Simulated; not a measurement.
Crystal: ZnCdSe2.

```
Cd Se Zn
1.0
     4.15045    0.00000    0.00000
     0.00000    4.15045    0.00000
     0.00000    0.00000    5.96197
Cd Se Zn
1 2 1
Cartesian
  0.0000 0.0000 0.0000
  2.0752 0.0000 1.6331
  0.0000 2.0752 4.3289
  2.0752 2.0752 2.9810
```

The cell comes from a database or a generator and needn't be the stable form of this composition.

Base run:

* Program: an electronic-structure code
* Functional: HSE06 form with a typed share of exact exchange
* Potentials or basis: built-in PAW
* Cutoff: 420 eV (not typed: the program's choice for these potentials)
* k mesh: 4 × 4 × 3
* Occupations: fermi-dirac, width 0.05 eV
* Spin: no spin polarisation

Its results: band gap on the k mesh 1.39 eV, direct; pressure 1.0 GPa; largest force 0.070 eV/Å.

Task: The run is repeated on the same cell with these changes: share of exact exchange from 0.15 to 0.05. What comes out?

Result: Band gap on the k mesh 0.98 eV, direct; pressure 1.5 GPa; largest force 0.041 eV/Å.

Caveats: odd divisions of the mesh miss points on the zone boundary, where band edges often lie, so the gap on the mesh can be too wide; the PAW data sets come from PBE, with cores solved anew for the run's functional, which leaves a small shift of forces and pressure; the thresholds are loose for stress.

Cost: of two timed runs behind this (inputs of 4 atoms), the shorter needed 52 s of wall time and the longer 84 s, on 2 threads of Intel Xeon at 2.7 GHz. Launch command: `dft run input.yaml --threads 2 --pin off --max-ram 5632MiB --backend cpu --events-out ev --progress --plain --runs-dir out`. The hosts were shared, so the times are rough. The program was a development build.
